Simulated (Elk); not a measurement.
Files that Elk wrote for MgSe, in atomic units. The calculation used Elk 11.2.3 with local patches, DFT, PBE, all-electron APW+lo, Dirac cores, scalar-relativistic bands.

```xyz
2
Lattice="0.0000 2.9689 2.9689 2.9689 0.0000 2.9689 2.9689 2.9689 0.0000" Properties=species:S:1:pos:R:3 pbc="T T T"
Mg    0.0000    0.0000    0.0000
Se    4.4534    4.4534    4.4534
```

The cell is the one relaxed in the Materials Project (mp-13031), not relaxed further here; entries there can be hypothetical.

The runs use a Γ-centred 7×7×7 k mesh, Fermi–Dirac smearing of 0.0136 eV, R·Kmax = 8 on the mean sphere radius, lmax = 10, no spin polarisation; local orbitals for empty d or f shells were added to the species files; no run of a second program bears this one out, and levels, gaps and moments can depend on Elk's basis and start.

LINENGY.OUT

```
Species : 1 (Mg), atom : 1
 APW functions :
  l = 0, energy derivative = 0 :   0.1500000000    
  l = 1, energy derivative = 0 :   0.1500000000    
  l = 2, energy derivative = 0 :   0.1500000000    
  l = 3, energy derivative = 0 :   0.1500000000    
  l = 4, energy derivative = 0 :   0.1500000000    
  l = 5, energy derivative = 0 :   0.1500000000    
  l = 6, energy derivative = 0 :   0.1500000000    
  l = 7, energy derivative = 0 :   0.1500000000    
  l = 8, energy derivative = 0 :   0.1500000000    
  l = 9, energy derivative = 0 :   0.1500000000    
  l = 10, energy derivative = 0 :   0.1500000000    
 local-orbital functions :
  l.o. = 1, l = 0, energy derivative = 0 :   0.1500000000    
  l.o. = 1, l = 0, energy derivative = 1 :   0.1500000000    
  l.o. = 2, l = 1, energy derivative = 0 :   0.1500000000    
  l.o. = 2, l = 1, energy derivative = 1 :   0.1500000000    
  l.o. = 3, l = 0, energy derivative = 0 :   0.1500000000    
  l.o. = 3, l = 0, energy derivative = 0 :   -2.668257650    
  l.o. = 4, l = 1, energy derivative = 0 :   0.1500000000    
  l.o. = 4, l = 1, energy derivative = 0 :   -1.446018823    
  l.o. = 5, l = 2, energy derivative = 0 :   0.3000000000    
  l.o. = 5, l = 2, energy derivative = 1 :   0.3000000000    
  l.o. = 6, l = 1, energy derivative = 0 :   0.1500000000    
  l.o. = 6, l = 1, energy derivative = 1 :   0.1500000000    
  l.o. = 6, l = 1, energy derivative = 2 :   0.1500000000    
  l.o. = 7, l = 2, energy derivative = 0 :   0.3000000000    
  l.o. = 7, l = 2, energy derivative = 1 :   0.3000000000    
  l.o. = 7, l = 2, energy derivative = 2 :   0.3000000000    
Species : 2 (Se), atom : 1
 APW functions :
  l = 0, energy derivative = 0 :   0.1500000000    
  l = 1, energy derivative = 0 :   0.1500000000    
  l = 2, energy derivative = 0 :   0.1500000000    
  l = 3, energy derivative = 0 :   0.1500000000    
  l = 4, energy derivative = 0 :   0.1500000000    
  l = 5, energy derivative = 0 :   0.1500000000    
  l = 6, energy derivative = 0 :   0.1500000000    
  l = 7, energy derivative = 0 :   0.1500000000    
  l = 8, energy derivative = 0 :   0.1500000000    
  l = 9, energy derivative = 0 :   0.1500000000    
  l = 10, energy derivative = 0 :   0.1500000000    
 local-orbital functions :
  l.o. = 1, l = 0, energy derivative = 0 :   0.1500000000    
  l.o. = 1, l = 0, energy derivative = 1 :   0.1500000000    
  l.o. = 2, l = 1, energy derivative = 0 :   0.1500000000    
  l.o. = 2, l = 1, energy derivative = 1 :   0.1500000000    
  l.o. = 3, l = 2, energy derivative = 0 :   0.1500000000    
  l.o. = 3, l = 2, energy derivative = 1 :   0.1500000000    
  l.o. = 4, l = 2, energy derivative = 0 :   0.1500000000    
  l.o. = 4, l = 2, energy derivative = 0 :   -1.608910956    
  l.o. = 5, l = 0, energy derivative = 0 :   0.1500000000    
  l.o. = 5, l = 0, energy derivative = 0 :  -0.1623349663    
  l.o. = 6, l = 2, energy derivative = 0 :   0.1500000000    
  l.o. = 6, l = 2, energy derivative = 1 :   0.1500000000    
  l.o. = 6, l = 2, energy derivative = 2 :   0.1500000000
```

EVALCORE.OUT

```
Species :    1 (Mg), atom :    1
 n =  1, l =  0, k =  1 :   -46.02093026    
Species :    2 (Se), atom :    1
 n =  1, l =  0, k =  1 :   -459.0601177    
 n =  2, l =  0, k =  1 :   -58.69381027    
 n =  2, l =  1, k =  1 :   -52.61744131    
 n =  2, l =  1, k =  2 :   -51.08276974    
 n =  3, l =  0, k =  1 :   -7.500310926    
 n =  3, l =  1, k =  1 :   -5.422647254    
 n =  3, l =  1, k =  2 :   -5.206863212
```

Q: The reference level, the valence-band top, lies at 0.06409 Ha. How far below it, in eV, is the 1s level of the first atom?

A: 1254.0 eV.

Time and hardware: the Elk run behind this (2 atoms in its input) took 50 s of wall time on one thread of Intel Xeon Platinum 8488C (Sapphire Rapids). Launch command: `OMP_NUM_THREADS=1 elk`. The host was shared with other jobs.
